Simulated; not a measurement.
## TlBiTe₂: experiment and calculation

**Experimental background.**

A printed reference work, data compilation reports, for a bulk crystal of TlBiTe2: lattice constant a 4.526 Å; lattice constant c 23.116 Å.

The runs below are set against these values where they give the same quantity.

Theory: DFT PBE, scalar-relativistic, plane waves, PAW.

Settings: cutoff 420 eV, Γ-centred mesh 9×9×9 on the computed 4-atom cell, Gaussian smearing of 0.02 eV; no spin polarisation.

Relaxed structure, symmetry kept:

```xyz
4
Lattice="2.2920 1.3233 7.9831 -2.2920 1.3233 7.9831 0.0000 -2.6466 7.9831" Properties=species:S:1:pos:R:3 pbc="T T T"
Tl    0.0000    0.0000    0.0000
Bi    0.0000    0.0000   11.9746
Te    0.0000    0.0000   18.1855
Te    0.0000    0.0000    5.7638
```

* Space group: R-3m (No. 166)
* Volume per atom: 36.32 Å³
* Formation energy from the elements' standard states (uncorrected): -0.313 eV/atom
* Kohn–Sham band gap: 0.42 eV, indirect from (0.336, 0.336, 0.461) to Γ
* Löwdin character of the top 1 eV of the valence band: Te 5p 81 %
* Löwdin character of the lowest 1 eV of the conduction band: Bi 6p 41 %, Tl 6p 29 %, Te 5p 17 %, Te 5s 9 %
* Electron masses at the edge by Cartesian direction of the standard setting (m_e; degenerate bands sorted by energy; no spin-orbit coupling): x: 0.096; y: 0.096; z: 0.18
* Hole masses at the edge by Cartesian direction of the standard setting (m_e; degenerate bands sorted by energy; no spin-orbit coupling): x: 0.17; y: 0.17; z: 0.19
* Bulk modulus: 28.1 GPa
* Its pressure derivative: 5.1
* Bader charges (e): Tl (1 in the cell) 0.43, Bi (1 in the cell) 0.76, Te (2 in the cell) -0.59

Spin-orbit coupling is left out, which matters for the bands of heavy elements.

Measured lattice constant a of TlBiTe2: 4.526 Å (a printed reference work, data compilation). This calculation gives 4.584 Å (+1.3 %). Against the measured lattice constant c of TlBiTe2, 23.116 Å (a printed reference work, data compilation), the calculated 23.949 Å is off by +3.6 %. The calculation is for 0 K without zero-point motion.

Run times: 11 of the runs behind this (inputs of 2 to 4 atoms) took 9.3 s to 2.5 min of wall time each (median 1.8 min), on one thread of Intel Xeon Platinum 8259CL (Skylake/Cascade Lake), where recorded. For example: PBE fixed-volume relaxation (6 runs), 99 s to 2.3 min each; PBE single point, 2.5 min. Launch command of the longest: `dft run input.yaml --threads 1 --pin off --max-ram 2560MiB --backend cpu --events-out ev --progress --plain --runs-dir out`. Each time covers all that its run computed. Some hosts were shared, and the program was a development build.
